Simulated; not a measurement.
## How the gradients follow the element M in RbAlH4 and its analogues

Computed with an electronic-structure code: DFT, r2SCAN, plane waves and PAW, scalar-relativistic, 500 eV cutoff. The cells come from the Materials Project (computed, not necessarily observed phases), with the atoms as given. Spin–orbit coupling is left out. All compounds take space group Pnma with the same Wyckoff sites and nearly the same cell shape, and differ in the element M (H, Cl, Br). Sites are named by their Wyckoff letter. V_zz in 10²¹ V/m².

```json
{"M": "H", "compound": "RbAlH4", "source": "MP", "cell edges (Å)": "9.342, 5.811, 7.562", "first shell of Al on c": "4 H at 1.62–1.63 Å", "Al on c: V_zz (η)": "-0.53 (0.17)", "Rb on c: V_zz (η)": "1.36 (0.66)", "M on d: V_zz (η)": "0.87 (0.03)"}
{"M": "Cl", "compound": "RbAlCl4", "source": "MP", "cell edges (Å)": "11.238, 7.039, 9.278", "first shell of Al on c": "4 Cl at 2.13–2.15 Å", "Al on c: V_zz (η)": "-0.37 (0.29)", "Rb on c: V_zz (η)": "-1.37 (0.93)", "M on d: V_zz (η)": "10.58 (0.01)"}
{"M": "Br", "compound": "RbAlBr4", "source": "MP", "cell edges (Å)": "11.828, 7.530, 9.877", "first shell of Al on c": "4 Br at 2.29–2.32 Å", "Al on c: V_zz (η)": "?", "Rb on c: V_zz (η)": "?", "M on d: V_zz (η)": "?"}
```

(1) Estimate the values withheld for RbAlBr4.

## Answers

(1) Al on c: -0.40 (0.43); Rb on c: -1.23 (0.61); Br on d: 25.4 (0.02). Where η is near 1 the sign of V_zz means little.

Timing: 3 timed runs behind this (inputs of 24 atoms) took 91 s to 3.9 min of wall time each, on one thread of Arm Neoverse V1 or Intel Xeon Platinum 8175M (Skylake/Cascade Lake). Launch command: `dft run input.yaml --threads 1 --pin off --max-ram 2560MiB --backend cpu --events-out ev --progress --plain --runs-dir out`. The hosts were shared with other jobs. The program was a development build.
